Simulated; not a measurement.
Run record: Cr3Os

System: Cr3Os, an experimental structure (space group Pm-3n); the cell holds 8 atoms. Source: COD entry 2106170, which need not be the ambient phase.

These are results of a development build ahead of 0.2.0, DFT, PBE, PAW, plane waves, scalar-relativistic, not measurements.

The input:

```yaml
crystal:
  lattice:
    - [4.6842, 0.0, 0.0]
    - [0.0, 4.6842, 0.0]
    - [0.0, 0.0, 4.6842]
  atoms:
    - { symbol: Cr, position: [0.25, 0.0, 0.5], spin: 3.0 }
    - { symbol: Cr, position: [0.5, 0.75, 0.0], spin: 3.0 }
    - { symbol: Cr, position: [0.75, 0.0, 0.5], spin: 3.0 }
    - { symbol: Cr, position: [0.5, 0.25, 0.0], spin: 3.0 }
    - { symbol: Cr, position: [0.0, 0.5, 0.75], spin: 3.0 }
    - { symbol: Cr, position: [0.0, 0.5, 0.25], spin: 3.0 }
    - { symbol: Os, position: [0.0, 0.0, 0.0], spin: -2.0 }
    - { symbol: Os, position: [0.5, 0.5, 0.5], spin: -2.0 }
magnetization:
  spin_polarized: true
hamiltonian:
  xc: pbe
  pseudopotentials: { kind: paw }
basis:
  ecutwfc: 420
kpoints:
  mp_grid: { grid: [5, 5, 5] }
scf:
  occupations: { method: gaussian, width: 0.05 }
  lower_state_search: "off"
  algorithm: density_mixing
  max_iter: 80
  mixing: { algorithm: anderson, ndim: 1, beta: 0.5, preconditioner: none }
  convergence: { dm_fallback: { after: 20 } }
output:
  forces: true
  stress: true
```

The run was started with:
```sh
dft run input.yaml --threads 2 --pin off --max-ram 5120MiB --backend cpu --events-out ev --progress --plain --runs-dir out
```

What the program printed (shortened):

```
Pseudopotentials: kind: paw
Pseudopotential: Cr, paw, valence charge 14, recommended cutoff 420 eV (normal), Cr.paw
Pseudopotential: Os, paw, valence charge 16, recommended cutoff 420 eV (normal), Os.paw
Functional definition: PBE
Crystal: 8 atoms, lattice volume = 102.779 Å³
Basis set: ecut = 420 eV, 2007 PW (Γ), exchange–correlation on 64×64×64 points (8 copies of the dense FFT grid, shifted against one another)
Bands: 83, of which v1, the nominal top of the filled ones, is band 58 counted from 1 (57 counted from 0)
Symmetry: 48 space group operations
Space group: Pm-3n (ITA 223), of the structure as read, at distance tolerance 4.7e-5 Å
Magnetic group: BNS 223.104 (UNI 1606), of the structure as read, at distance tolerance 4.7e-5 Å
k-points: 10 of 125
Non-local potential: Cr, projectors of the file, l = 0: 3, l = 1: 2, l = 2: 3, l = 3: 1
Non-local potential: Os, projectors of the file, l = 0: 3, l = 1: 2, l = 2: 2, l = 3: 1
Initial density: superposition of atomic densities (chi_scale 0.1, normalization cell, long waves kept (reshape's long-wave potential 0.00 eV rms))
Starting moments: Σ|m| = 22 μB on 8 of 8 sites
Initial wavefunctions: pseudopotential atomic-orbital guess
Functional: x = pbe(κ = 0.804, μ = 0.2195149727645171), c = pbe(β = 0.06672455060314922)
SCF iter   1: F=—  HF=-43036.202286 eV  |F-HF|=—  |Δ(HF+E_count)|=         —  Δρ=2.37e-1 (↑2.37e-1 ↓1.01e-1)  dr2=2.93e1  dr2_m=2.40e1  M=6.266 μB ∫|m|=8.688 μB  β_m=0.50  ethr=3.10e-3  ⟨swp⟩=4.9  Hψ=4953  notcnv=0  defer=9
SCF iter   2: F=—  HF=-43050.189183 eV  |F-HF|=—  |Δ(HF+E_count)|=    1.40e1  Δρ=2.08e-1 (↑1.59e-1 ↓2.08e-1)  dr2=1.91e2  dr2_m=9.59e-1  M=9.273 μB ∫|m|=11.971 μB  β_m=0.50  ethr=3.10e-3  ⟨swp⟩=3.4  Hψ=3833  notcnv=0  defer=306
SCF iter   3: F=—  HF=-43207.823259 eV  |F-HF|=—  |Δ(HF+E_count)|=    1.58e2  Δρ=4.68e-1 (↑4.68e-1 ↓2.31e-1)  dr2=7.22e2  dr2_m=1.70e1  M=3.372 μB ∫|m|=3.569 μB  β_m=0.50  ethr=3.10e-3  ⟨swp⟩=5.5  Hψ=4325  notcnv=0  defer=294
SCF iter   4: F=—  HF=-43425.689152 eV  |F-HF|=—  |Δ(HF+E_count)|=    2.18e2  Δρ=6.10e-1 (↑6.10e-1 ↓5.64e-1)  dr2=1.69e3  dr2_m=1.08e0  M=8.111 μB ∫|m|=8.184 μB  β_m=0.50  ethr=3.10e-3  ⟨swp⟩=4.7  Hψ=5918  notcnv=0  defer=306
SCF iter   5: F=—  HF=-43730.226204 eV  |F-HF|=—  |Δ(HF+E_count)|=    3.05e2  Δρ=7.28e-1 (↑7.28e-1 ↓5.29e-1)  dr2=1.98e3  dr2_m=1.14e1  M=0.555 μB ∫|m|=0.633 μB  β_m=0.50  ethr=3.10e-3  ⟨swp⟩=13.5  Hψ=10912  notcnv=0  defer=333
SCF iter   6: F=—  HF=-43554.247023 eV  |F-HF|=—  |Δ(HF+E_count)|=    1.76e2  Δρ=6.89e-1 (↑6.89e-1 ↓5.75e-1)  dr2=1.96e3  dr2_m=4.51e0  M=8.000 μB ∫|m|=8.023 μB  β_m=0.50  ethr=3.10e-3  ⟨swp⟩=7.1  Hψ=8716  notcnv=1  defer=303
SCF iter   7: F=—  HF=-43730.150795 eV  |F-HF|=—  |Δ(HF+E_count)|=    1.76e2  Δρ=7.11e-1 (↑7.11e-1 ↓5.52e-1)  dr2=1.95e3  dr2_m=7.58e0  M=0.391 μB ∫|m|=0.442 μB  β_m=0.50  ethr=3.10e-3  ⟨swp⟩=8.5  Hψ=8127  notcnv=0  defer=335
SCF iter   8: F=—  HF=-43546.719180 eV  |F-HF|=—  |Δ(HF+E_count)|=    1.83e2  Δρ=6.96e-1 (↑6.96e-1 ↓5.61e-1)  dr2=1.95e3  dr2_m=5.86e0  M=8.000 μB ∫|m|=8.015 μB  β_m=0.50  ethr=3.10e-3  ⟨swp⟩=7.0  Hψ=7553  notcnv=0  defer=304
SCF iter   9: F=—  HF=-43727.112546 eV  |F-HF|=—  |Δ(HF+E_count)|=    1.80e2  Δρ=7.03e-1 (↑7.03e-1 ↓5.56e-1)  dr2=1.95e3  dr2_m=6.70e0  M=0.356 μB ∫|m|=0.405 μB  β_m=0.50  ethr=3.10e-3  ⟨swp⟩=6.9  Hψ=7017  notcnv=0  defer=333
SCF iter  10: F=—  HF=-43546.999831 eV  |F-HF|=—  |Δ(HF+E_count)|=    1.80e2  Δρ=7.00e-1 (↑7.00e-1 ↓5.59e-1)  dr2=1.95e3  dr2_m=6.27e0  M=7.995 μB ∫|m|=8.008 μB  β_m=0.50  ethr=3.10e-3  ⟨swp⟩=6.5  Hψ=6944  notcnv=0  defer=308
SCF iter  11: F=—  HF=-43727.787140 eV  |F-HF|=—  |Δ(HF+E_count)|=    1.81e2  Δρ=7.02e-1 (↑7.02e-1 ↓5.57e-1)  dr2=1.95e3  dr2_m=6.49e0  M=0.337 μB ∫|m|=0.390 μB  β_m=0.50  ethr=3.10e-3  ⟨swp⟩=5.8  Hψ=6247  notcnv=0  defer=332
SCF iter  12: F=—  HF=-43547.143471 eV  |F-HF|=—  |Δ(HF+E_count)|=    1.81e2  Δρ=7.01e-1 (↑7.01e-1 ↓5.59e-1)  dr2=1.95e3  dr2_m=6.38e0  M=7.990 μB ∫|m|=8.002 μB  β_m=1.00  ethr=3.10e-3  ⟨swp⟩=6.2  Hψ=6534  notcnv=0  defer=308
SCF iter  13: F=—  HF=-43727.580046 eV  |F-HF|=—  |Δ(HF+E_count)|=    1.80e2  Δρ=7.18e-1 (↑7.18e-1 ↓5.43e-1)  dr2=1.95e3  dr2_m=9.80e0  M=0.349 μB ∫|m|=0.423 μB  β_m=0.50  ethr=3.10e-3  ⟨swp⟩=5.2  Hψ=6225  notcnv=0  defer=333
SCF iter  14: F=—  HF=-43547.245637 eV  |F-HF|=—  |Δ(HF+E_count)|=    1.80e2  Δρ=6.93e-1 (↑6.93e-1 ↓5.66e-1)  dr2=1.95e3  dr2_m=5.00e0  M=8.000 μB ∫|m|=8.016 μB  β_m=1.00  ethr=3.10e-3  ⟨swp⟩=6.3  Hψ=6667  notcnv=0  defer=308
SCF iter  15: F=—  HF=-43727.823891 eV  |F-HF|=—  |Δ(HF+E_count)|=    1.81e2  Δρ=7.18e-1 (↑7.18e-1 ↓5.43e-1)  dr2=1.95e3  dr2_m=9.84e0  M=0.343 μB ∫|m|=0.426 μB  β_m=0.50  ethr=3.10e-3  ⟨swp⟩=5.1  Hψ=6174  notcnv=0  defer=334
[... 20 iterations left out ...]
SCF iter  36: F=—  HF=-43547.260881 eV  |F-HF|=—  |Δ(HF+E_count)|=    1.81e2  Δρ=7.04e-1 (↑7.04e-1 ↓5.56e-1)  dr2=1.95e3  dr2_m=6.89e0  M=7.976 μB ∫|m|=7.987 μB  β_m=0.50  ethr=3.10e-3  ⟨swp⟩=6.2  Hψ=6508  notcnv=0  defer=308
SCF iter  37: F=—  HF=-43728.211801 eV  |F-HF|=—  |Δ(HF+E_count)|=    1.81e2  Δρ=7.00e-1 (↑7.00e-1 ↓5.60e-1)  dr2=1.95e3  dr2_m=6.17e0  M=0.310 μB ∫|m|=0.371 μB  β_m=0.53  ethr=3.10e-3  ⟨swp⟩=5.0  Hψ=6100  notcnv=0  defer=336
SCF iter  38: F=—  HF=-43547.266992 eV  |F-HF|=—  |Δ(HF+E_count)|=    1.81e2  Δρ=7.04e-1 (↑7.04e-1 ↓5.56e-1)  dr2=1.95e3  dr2_m=6.91e0  M=7.974 μB ∫|m|=7.985 μB  β_m=0.50  ethr=3.10e-3  ⟨swp⟩=6.3  Hψ=6477  notcnv=0  defer=309
SCF iter  39: F=—  HF=-43728.200528 eV  |F-HF|=—  |Δ(HF+E_count)|=    1.81e2  Δρ=7.00e-1 (↑7.00e-1 ↓5.60e-1)  dr2=1.95e3  dr2_m=6.15e0  M=0.311 μB ∫|m|=0.371 μB  β_m=0.53  ethr=3.10e-3  ⟨swp⟩=4.7  Hψ=6018  notcnv=0  defer=336
SCF iter  40: F=—  HF=-43547.247760 eV  |F-HF|=—  |Δ(HF+E_count)|=    1.81e2  Δρ=7.04e-1 (↑7.04e-1 ↓5.56e-1)  dr2=1.95e3  dr2_m=6.92e0  M=7.973 μB ∫|m|=7.984 μB  β_m=0.50  ethr=3.10e-3  ⟨swp⟩=6.2  Hψ=6381  notcnv=0  defer=308
SCF iter  41: F=—  HF=-43728.181489 eV  |F-HF|=—  |Δ(HF+E_count)|=    1.81e2  Δρ=7.00e-1 (↑7.00e-1 ↓5.60e-1)  dr2=1.95e3  dr2_m=6.14e0  M=0.311 μB ∫|m|=0.371 μB  β_m=0.53  ethr=3.10e-3  ⟨swp⟩=5.0  Hψ=6133  notcnv=0  defer=335
SCF iter  42: F=—  HF=-43547.252450 eV  |F-HF|=—  |Δ(HF+E_count)|=    1.81e2  Δρ=7.04e-1 (↑7.04e-1 ↓5.56e-1)  dr2=1.95e3  dr2_m=6.92e0  M=7.973 μB ∫|m|=7.983 μB  β_m=0.50  ethr=3.10e-3  ⟨swp⟩=6.3  Hψ=6572  notcnv=0  defer=308
SCF iter  43: F=—  HF=-43728.183676 eV  |F-HF|=—  |Δ(HF+E_count)|=    1.81e2  Δρ=7.00e-1 (↑7.00e-1 ↓5.60e-1)  dr2=1.95e3  dr2_m=6.14e0  M=0.312 μB ∫|m|=0.371 μB  β_m=0.53  ethr=3.10e-3  ⟨swp⟩=4.8  Hψ=6242  notcnv=0  defer=335
SCF iter  44: F=—  HF=-43547.237450 eV  |F-HF|=—  |Δ(HF+E_count)|=    1.81e2  Δρ=7.04e-1 (↑7.04e-1 ↓5.56e-1)  dr2=1.95e3  dr2_m=6.92e0  M=7.972 μB ∫|m|=7.983 μB  β_m=0.50  ethr=3.10e-3  ⟨swp⟩=6.3  Hψ=6583  notcnv=0  defer=308
SCF iter  45: F=—  HF=-43728.181851 eV  |F-HF|=—  |Δ(HF+E_count)|=    1.81e2  Δρ=7.00e-1 (↑7.00e-1 ↓5.60e-1)  dr2=1.95e3  dr2_m=6.14e0  M=0.312 μB ∫|m|=0.371 μB  β_m=0.53  ethr=3.10e-3  ⟨swp⟩=4.7  Hψ=6057  notcnv=0  defer=336
SCF iter  46: F=—  HF=-43547.257993 eV  |F-HF|=—  |Δ(HF+E_count)|=    1.81e2  Δρ=7.04e-1 (↑7.04e-1 ↓5.56e-1)  dr2=1.95e3  dr2_m=6.92e0  M=7.972 μB ∫|m|=7.983 μB  β_m=0.50  ethr=3.10e-3  ⟨swp⟩=6.3  Hψ=6450  notcnv=0  defer=308
SCF iter  47: F=—  HF=-43728.181944 eV  |F-HF|=—  |Δ(HF+E_count)|=    1.81e2  Δρ=7.00e-1 (↑7.00e-1 ↓5.60e-1)  dr2=1.95e3  dr2_m=6.14e0  M=0.312 μB ∫|m|=0.371 μB  β_m=0.53  ethr=3.10e-3  ⟨swp⟩=4.7  Hψ=6037  notcnv=0  defer=336
SCF iter  48: F=—  HF=-43547.236993 eV  |F-HF|=—  |Δ(HF+E_count)|=    1.81e2  Δρ=7.04e-1 (↑7.04e-1 ↓5.56e-1)  dr2=1.95e3  dr2_m=6.92e0  M=7.972 μB ∫|m|=7.983 μB  β_m=0.50  ethr=3.10e-3  ⟨swp⟩=6.3  Hψ=6437  notcnv=0  defer=308
SCF iter  49: F=—  HF=-43728.180384 eV  |F-HF|=—  |Δ(HF+E_count)|=    1.81e2  Δρ=7.00e-1 (↑7.00e-1 ↓5.60e-1)  dr2=1.95e3  dr2_m=6.14e0  M=0.312 μB ∫|m|=0.371 μB  β_m=0.53  ethr=3.10e-3  ⟨swp⟩=4.7  Hψ=6026  notcnv=0  defer=336
SCF iter  50: F=—  HF=-43547.255676 eV  |F-HF|=—  |Δ(HF+E_count)|=    1.81e2  Δρ=7.04e-1 (↑7.04e-1 ↓5.56e-1)  dr2=1.95e3  dr2_m=6.92e0  M=7.972 μB ∫|m|=7.983 μB  β_m=0.50  ethr=3.10e-3  ⟨swp⟩=6.2  Hψ=6427  notcnv=0  defer=308
WARN: density mixing stalled (dr2 = 1.95e3 eV after 50 iterations); switching to direct minimisation
SCF iter  51: F=—  HF=-43728.187273 eV  |F-HF|=—  |Δ(HF+E_count)|=    1.81e2  Δρ=7.00e-1 (↑7.00e-1 ↓5.60e-1)  dr2=1.95e3  dr2_m=6.14e0  M=0.312 μB ∫|m|=0.371 μB  ethr=8.62e-7  ⟨swp⟩=29.5  Hψ=33971  notcnv=0
Mixer restart at iter 51: flushing history
SCF iter  52: F=—  HF=-44237.650845 eV  |F-HF|=—  |Δ(HF+E_count)|=    5.09e2  Δρ=1.10e0 (↑1.10e0 ↓8.96e-1)  dr2=3.39e3  dr2_m=1.19e1  M=6.788 μB ∫|m|=6.791 μB  ethr=8.62e-7  ⟨swp⟩=8.1  Hψ=20482  notcnv=0
SCF iter  53: F=—  HF=-43069.974751 eV  |F-HF|=—  |Δ(HF+E_count)|=    1.17e3  Δρ=1.90e-1 (↑1.90e-1 ↓1.77e-1)  dr2=1.48e2  dr2_m=4.93e-2  M=0.199 μB ∫|m|=0.318 μB  ethr=8.62e-7  ⟨swp⟩=15.3  Hψ=29686  notcnv=0
SCF iter  54: F=—  HF=-43035.472715 eV  |F-HF|=—  |Δ(HF+E_count)|=    3.45e1  Δρ=1.72e-2 (↑1.72e-2 ↓1.52e-2)  dr2=1.66e0  dr2_m=3.12e-3  M=0.414 μB ∫|m|=0.485 μB  ethr=8.62e-7  ⟨swp⟩=9.9  Hψ=16349  notcnv=0
SCF iter  55: F=—  HF=-43035.290474 eV  |F-HF|=—  |Δ(HF+E_count)|=   1.82e-1  Δρ=1.62e-3 (↑1.62e-3 ↓1.51e-3)  dr2=1.86e-2  dr2_m=1.19e-5  M=-0.050 μB ∫|m|=0.050 μB  ethr=8.62e-7  ⟨swp⟩=7.5  Hψ=11758  notcnv=0
SCF iter  56: F=—  HF=-43035.287370 eV  |F-HF|=—  |Δ(HF+E_count)|=   3.10e-3  Δρ=1.44e-4 (↑1.40e-4 ↓1.44e-4)  dr2=1.08e-4  dr2_m=1.45e-6  M=-0.043 μB ∫|m|=0.043 μB  ethr=8.62e-7  ⟨swp⟩=5.1  Hψ=9695  notcnv=0
SCF iter  57: F=—  HF=-43035.287347 eV  |F-HF|=—  |Δ(HF+E_count)|=   2.23e-5  Δρ=1.27e-5 (↑1.27e-5 ↓8.57e-6)  dr2=3.11e-7  dr2_m=5.10e-8  M=-0.013 μB ∫|m|=0.013 μB  ethr=9.27e-8  ⟨swp⟩=3.1  Hψ=5927  notcnv=0
SCF iter  58: F=—  HF=-43035.287347 eV  |F-HF|=—  |Δ(HF+E_count)|=   1.54e-7  Δρ=4.65e-6 (↑1.83e-6 ↓4.65e-6)  dr2=1.27e-8  dr2_m=7.65e-9  M=-0.005 μB ∫|m|=0.005 μB  ethr=8.62e-11  ⟨swp⟩=4.4  Hψ=7134  notcnv=0
SCF iter  59: F=—  HF=-43035.287347 eV  |F-HF|=—  |Δ(HF+E_count)|=   2.14e-9  Δρ=2.59e-6 (↑2.59e-6 ↓1.94e-6)  dr2=3.02e-9  dr2_m=4.58e-9  M=0.005 μB ∫|m|=0.005 μB  ethr=1.09e-11  ⟨swp⟩=2.0  Hψ=4841  notcnv=0
SCF iter  60: F=—  HF=-43035.287347 eV  |F-HF|=—  |Δ(HF+E_count)|=   2.30e-8  Δρ=1.38e-6 (↑1.38e-6 ↓1.31e-6)  dr2=5.20e-11  dr2_m=1.70e-9  M=0.002 μB ∫|m|=0.002 μB  ethr=2.60e-12  ⟨swp⟩=2.0  Hψ=5574  notcnv=0
SCF iter  61: F=-43035.287347 eV  HF=-43035.287347 eV  |F-HF|=5.82e-11  |Δ(HF+E_count)|=   7.68e-9  Δρ=1.54e-7 (↑9.24e-8 ↓1.54e-7)  dr2=4.74e-11  dr2_m=2.84e-12  M=0.000 μB ∫|m|=0.000 μB  ethr=1.00e-12  ⟨swp⟩=1.4  Hψ=4650  notcnv=0
WARN: the starting moments were not kept: the SCF closed with an absolute magnetisation of 2.6e-5 μB, where they sum to 22 μB in size (8 sites). That is at most 0.1 of that sum. Measured as dr2_m measures the in/out step, that magnetisation stands 1.0e-10 eV from none, at or under the dr2_threshold of 1.0e-7 eV: it is no larger than a step whose dr2_m would equal this threshold. The system may hold no moment; this SCF shows only that its start led to no more than that. [...]
SCF 1 converged in 61 iterations: F = -43035.287347 eV  dr2 = 4.74e-11
  greatest PAW one-centre occupation: 1.000 electrons in one spin orbital (limit 2), on the Cr atom at site 5 (counted from 0), in its partial waves of l = 0
this state was not tested for a lower state beside it, because a direct minimisation reached the state, and no test of it is asked (direct_minimisation; see scf.lower_state_search)
SCF converged after 61 iterations
Magnetization: 0.0000 μB (58.0000 up, 58.0000 down)
Absolute magnetization: 0.0000 μB (∫|ρ↑−ρ↓|, with the PAW one-centre terms)
Spin contamination: 0.0000 ħ² per cell (⟨S²⟩ above its minimum at these occupations)
Per-site moments (μB) at R_I (Å): [(3.6055e-6, 0.9661), (3.6055e-6, 0.9661), (3.6055e-6, 0.9661), (3.6055e-6, 0.9661), (3.6055e-6, 0.9661), (3.6055e-6, 0.9661), (1.2645e-6, 1.0801), (1.2645e-6, 1.0801)]
Free energy (F): -43035.287347 eV
Harris-Foulkes:  -43035.287347 eV  (|F-HF|=5.82e-11)
Internal energy: -43035.268258 eV  (E = F + TS)
E sigma→0 (E₀):  -43035.277803 eV
Entropy (-TS):   -0.019090 eV (-2.386 meV/atom)
Fermi energy:    20.006119 eV
--- Per-component energies (eV) ---
  E_band       = -1133.790000
  E_kinetic    = 3172.756923
  E_local      = -9085.636747  (includes V_loc(G=0)·N_el)
  E_nonlocal   = 466.136492
  E_hartree    = 3899.736720
  E_xc         = -1371.121071
  E_vxc        = -1636.726715  (∫ρ·V_xc dr)
  E_paw        = -25189.948702  (= ΣΔE_a)
  E_vpaw       = -1849.794408  (= ΣTr[D̂ρ^β])
  E_aug_tail   = 0.001537  (compensation charges beyond the density's cutoff)
  E_ewald      = -14927.193409
  E_smearing   = -0.019090  (= −TS)
  E_closure    = -0.000000  (closes the sum)
  Σ components = -43035.287347   (vs F -43035.287347, Δ=0.00e0)
--- Forces (eV/Å), atoms counted from 1 ---
  atom   1  Cr    -0.00000000     0.00000000     0.00000000
  atom   2  Cr    -0.00000000    -0.00000000     0.00000000
  atom   3  Cr    -0.00000000    -0.00000000     0.00000000
  atom   4  Cr     0.00000000     0.00000000     0.00000000
  atom   5  Cr     0.00000000     0.00000000    -0.00000000
  atom   6  Cr     0.00000000     0.00000000    -0.00000000
  atom   7  Os     0.00000000    -0.00000000     0.00000000
  atom   8  Os     0.00000000    -0.00000000     0.00000000
  max |Σ_I F_I| component: 4.08e-17 eV/Å
--- Stress (GPa, compression-positive) ---
       -7.167870       0.000000       0.000000
        0.000000      -7.167870       0.000000
        0.000000       0.000000      -7.167870
  P = ⅓ Tr σ = -7.1679 GPa (-71.679 kbar)
--- Band table (eV; the first three rows and the last of 20) ---
k-point 0 ↑: bands = ["-66.1854", "-66.1850", "-51.9014", "-51.8585", "-51.8585", "-51.7200", "-51.7200", "-51.7200", "-25.6674", "-25.6674", "-25.6674", "-25.6447", "-25.6447", "-25.6447", "-23.5943", "-23.5943", "-23.5137", "-23.2862", "-23.2862", "-23.2862", "-23.1543", "-23.1543", "-23.1543", "-23.1213", "-23.1213", "-23.1213", "-23.0988", "-23.0988", "-23.0988", "-22.6021", "-22.6021", "-22.6021", "11.4477", "15.0521", "15.0521", "15.5403", "16.0476", "16.0476", "16.0476", "16.7928", "16.7928", "16.9304", "16.9304", "16.9304", "17.4539", "17.8365", "17.8365", [...]
k-point 1 ↑: bands = ["-66.1854", "-66.1851", "-51.8947", "-51.8617", "-51.8481", "-51.7344", "-51.7200", "-51.7200", "-25.6669", "-25.6669", "-25.6577", "-25.6481", "-25.6481", "-25.6404", "-23.5854", "-23.5645", "-23.4626", "-23.2884", "-23.2884", "-23.2766", "-23.1530", "-23.1530", "-23.1493", "-23.1490", "-23.1135", "-23.1135", "-23.1041", "-23.1014", "-23.1014", "-22.6974", "-22.6025", "-22.6025", "11.7856", "14.8857", "15.2340", "15.2879", "15.8806", "15.8806", "16.1207", "16.3804", "16.6656", "17.0153", "17.0153", "17.3072", "17.4755", "17.5021", "17.5376", [...]
k-point 2 ↑: bands = ["-66.1853", "-66.1852", "-51.8819", "-51.8701", "-51.8159", "-51.7717", "-51.7200", "-51.7200", "-25.6659", "-25.6659", "-25.6535", "-25.6535", "-25.6406", "-25.6346", "-23.5699", "-23.5626", "-23.2918", "-23.2918", "-23.2525", "-23.2388", "-23.2076", "-23.1495", "-23.1495", "-23.1351", "-23.1180", "-23.1071", "-23.1071", "-23.1013", "-23.1013", "-22.9431", "-22.6033", "-22.6033", "12.7177", "13.9693", "15.1221", "15.4737", "15.6994", "15.6994", "16.1226", "16.3456", "16.5820", "16.6382", "16.6382", "16.7368", "17.7518", "17.7636", "17.8857", [...]
k-point 9 ↓: bands = ["-66.1852", "-66.1852", "-51.8266", "-51.8181", "-51.8181", "-51.7746", "-51.7746", "-51.7701", "-25.6466", "-25.6449", "-25.6449", "-25.6430", "-25.6430", "-25.6413", "-23.3047", "-23.2865", "-23.2601", "-23.2601", "-23.2329", "-23.2064", "-23.2064", "-23.1539", "-23.1523", "-23.1433", "-23.1433", "-23.1265", "-23.1265", "-23.1120", "-23.1120", "-22.9397", "-22.9292", "-22.9292", "14.5471", "14.9272", "15.1035", "15.1035", "15.3441", "15.3441", "15.5217", "15.7661", "16.3075", "16.3075", "16.3564", "16.3564", "17.7775", "17.9455", "17.9455", [...]
```

Only one magnetic start was run, with no search, so the state need not be the lowest. The program warns that the starting moments weren't kept.

The run took 2.6 min on 2 threads of Arm Neoverse V1 (shared host), peak memory 0.81 GiB.
